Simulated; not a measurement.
**TiPd: single point with PBE**

Crystal: TiPd.

```
CELL_PARAMETERS angstrom
3.18000 0.00000 0.00000
0.00000 3.18000 0.00000
0.00000 0.00000 3.18000
ATOMIC_POSITIONS crystal
Pd 0.00000 0.00000 0.00000
Ti 0.50000 0.50000 0.50000
```

```yaml
Program: an electronic-structure code
Task: single point
Functional: PBE
Potentials_or_basis: built-in PAW
Cutoff: "420 eV (not typed: the program's choice for these potentials)"
k_mesh: 8 × 8 × 8
Occupations: gaussian, width 0.013 eV
Spin: no spin polarisation
```

The pressure is -0.4 GPa and the band gap on the k mesh is none (metal or under the smearing width).

Levels at points of the mesh, in eV from the Fermi level:
```tsv
k point	band 13	band 14	band 15	band 16	band 17	band 18
(0.00, 0.00, 0.00)	-2.93	-2.93	0.50	0.50	2.14	2.14
(0.00, 0.00, -0.50)	-3.24	-2.55	-0.79	-0.49	0.41	0.41
(0.00, -0.50, -0.50)	-1.86	-0.66	0.55	0.55	0.92	2.18
(-0.50, -0.50, -0.50)	-1.82	-1.61	-1.61	-1.61	2.35	2.35
```

It took 0.79 s on 2 threads of Arm Neoverse V1, on a shared host, peak memory 0.3 GiB.
